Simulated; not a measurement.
Relaxing LiHPd

Method: DFT PBE, scalar-relativistic, plane waves, PAW. Run with 420 eV cutoff, 16×16×14 k-mesh, Gaussian smearing of 0.10 eV, no spin polarisation.

What was changed: relaxed at 90 GPa.

Other phases may be more stable at this pressure.

Input:

```yaml
crystal:
  lattice:
    - [2.5660847761, 0.0, 0.0]
    - [0.0, 2.5660847761, 0.0]
    - [0.0, 0.0, 3.0922029043]
  atoms:
    - { symbol: Li, position: [0.5, 0.5, 0.5] }
    - { symbol: H, position: [0.5, 0.5, 0.0] }
    - { symbol: Pd, position: [0.0, 0.0, 0.0] }
basis:
  ecutwfc: 420
kpoints:
  mp_grid: { grid: [16, 16, 14] }
hamiltonian:
  xc: pbe
scf:
  occupations: { method: gaussian, width: 0.1 }
output:
  forces: true
  stress: true
  eigenvalues: true
relax:
  adjacent_minimum: "off"
  f_tol: 0.008
  max_steps: 50
  cell: { stress_tol: 0.08, p_target: 90.0 }
```

F is the free energy. Steps run on the plane waves of an earlier cell, but the last one, and at times one on the way, on a freshly chosen basis, so a repeated geometry can differ a little in energy. The relaxation lowers the enthalpy F + PV at the target pressure, so F itself can rise.

Steps:

| step | F − F(1) (eV) | largest force component (eV/Å) | V (Å³/atom) | P (GPa) |
| --- | --- | --- | --- | --- |
| 1 | 0.0000 | 0.000 | 6.787 | 76.94 |
| 2 | 0.4064 | 0.000 | 6.516 | 91.41 |
| 3 | 0.4586 | 0.000 | 6.479 | 91.08 |
| 4 | 0.4236 | 0.000 | 6.499 | 89.94 |
| 5 | 0.4258 | 0.000 | 6.498 | 90.00 |
| 6 | 0.4267 | 0.000 | 6.498 | 90.01 |

Relaxed structure:

```yaml
crystal:
  lattice:
    - [2.56894, 0.00000, 0.00000]
    - [0.00000, 2.56894, 0.00000]
    - [0.00000, 0.00000, 2.95390]
  atoms:
    - { symbol: Li, position: [0.50000, 0.50000, 0.50000] }
    - { symbol: H, position: [0.50000, 0.50000, 0.00000] }
    - { symbol: Pd, position: [0.00000, 0.00000, 0.00000] }
```

Symmetry: P4/mmm, No. 123, tetragonal system. The conventional cell has a = 2.569 Å, b = 2.569 Å, c = 2.954 Å, α = 90.00°, β = 90.00°, γ = 90.00°. Li (site symmetry 4/mmm) has 2 H at 1.48 Å as nearest neighbours. Around H (site symmetry 4/mmm) lie 2 Li at 1.48 Å. Pd (site symmetry 4/mmm) is surrounded by 4 H at 1.82 Å.

The run converged. The run took of the order of 30 core-seconds.